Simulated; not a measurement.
Runs of the program on ZrC. The structure is hexagonal, space group P6_3/mmc (No. 194). Conventional cell: a = 3.391 Å, b = 3.391 Å, c = 5.290 Å, α = 90.00°, β = 90.00°, γ = 120.00°. Zr (site symmetry -6m2) is surrounded by 6 C at 2.36 Å. C (site symmetry -3m) is surrounded by 6 Zr at 2.36 Å and 2 C at 2.65 Å. The cell comes from a database or a generator and needn't be the stable form of this composition.

```csv
task,level,potentials or basis,U,k mesh,cutoff (eV),smearing,basis error allowed,mesh quality,gap on the mesh (eV),pressure (GPa),V0 of scaled cells (Å³/atom),B0 (GPa)
density of states,PBEsol,"all-electron LAPW, scalar-relativistic",-,9 × 9 × 5,235,fermi-dirac 0.05 eV,0.002 eV/atom,not flagged,none,-7.8,-,-
equation of state,PBEsol,"all-electron LAPW, scalar-relativistic",-,9 × 9 × 5,-,fermi-dirac 0.05 eV,0.001 eV/atom,not flagged,-,-,12.71,233
density of states,PBEsol+U,"all-electron LAPW, scalar-relativistic",Zr d U = 8 eV,9 × 9 × 5,235,fermi-dirac 0.05 eV,0.002 eV/atom,not flagged,none,3.5,-,-
equation of state,r2SCAN,"all-electron LAPW, scalar-relativistic",-,9 × 9 × 5,-,fermi-dirac 0.05 eV,0.002 eV/atom,not flagged,-,-,(b),(a)
band structure,r2SCAN,"all-electron LAPW, scalar-relativistic",-,9 × 9 × 5,235,fermi-dirac 0.05 eV,0.002 eV/atom,not flagged,-,-2.2,-,-
density of states,PBEsol+U,"all-electron LAPW, scalar-relativistic",Zr d U = 2 eV,9 × 9 × 5,235,fermi-dirac 0.05 eV,0.002 eV/atom,not flagged,none,-5.4,-,-
band structure,LDA,"all-electron LAPW, scalar-relativistic",-,9 × 9 × 5,234,fermi-dirac 0.05 eV,0.002 eV/atom,not flagged,-,-11.7,-,-
density of states,PBEsol,all-electron PAW datasets made for the crystal,-,9 × 9 × 5,280,fermi-dirac 0.05 eV,-,not flagged,none,-7.8,-,-
single point,PBEsol,"all-electron LAPW, scalar-relativistic",-,9 × 9 × 5,254,fermi-dirac 0.05 eV,0.001 eV/atom,not flagged,none,-7.8,-,-
phonons,PBEsol,"all-electron LAPW, scalar-relativistic",-,9 × 9 × 5,248,fermi-dirac 0.05 eV,0.002 eV/atom,not flagged,none,-,-,-
single point,PBEsol,"all-electron LAPW, scalar-relativistic",-,5 × 5 × 3,235,fermi-dirac 0.03 eV,0.002 eV/atom,coarse,none,-7.8,-,-
equation of state,LDA,"all-electron LAPW, scalar-relativistic",-,9 × 9 × 5,-,fermi-dirac 0.05 eV,0.002 eV/atom,not flagged,-,-,(c),245
```

Alike in all rows: no spin polarisation; cell as given.

Task: Fill in the values left out.

Result: (a) 227; (b) 13.04; (c) 12.49.

Caveats: some runs use coarse meshes; the cell was scaled at fixed shape and fractional positions, which overstates the stiffness of a crystal with free parameters, most of all of layers and chains (some runs); U is the effective U less J, on atomic orbitals that reach past the spheres (some runs); U without spin polarisation on a metal has little footing (some runs); the U is typed as a test and isn't derived for this compound (some runs); the program warned that the printed levels may be off, so bands, gaps and densities of states are rough (some runs); a metal's response needs a denser mesh (some runs); the k mesh is thin for a metal, which can move the energy by tens of meV per atom (some runs).

A k mesh can miss the band edges, and the runs leave out spin-orbit coupling on Zr.

A gap of «none» marks a metal or a gap under the smearing width.

Not every run made on this cell is shown here.

Time and hardware: 12 timed runs behind this took 3.6 s to 2.5 min of wall time each (median 13 s), on 2 threads of Arm Neoverse V1 or Arm Neoverse V2. Of these: PBEsol single point (2 runs, 4 atoms), 3.6 to 11 s each; LDA band structure (4 atoms), 12 s; r2SCAN band structure (4 atoms), 15 s; LDA equation of state (4 atoms), 82 s; r2SCAN equation of state (4 atoms), 1.7 min; PBEsol phonon run, 2.5 min. Launch command of the longest: `dft run input.yaml --threads 2 --pin off --max-ram 8192MiB --backend cpu --events-out ev --progress --plain --runs-dir out`. The times give a sense of scale, and aren't a controlled comparison. The hosts were shared, so the times are rough. The program was a development build.
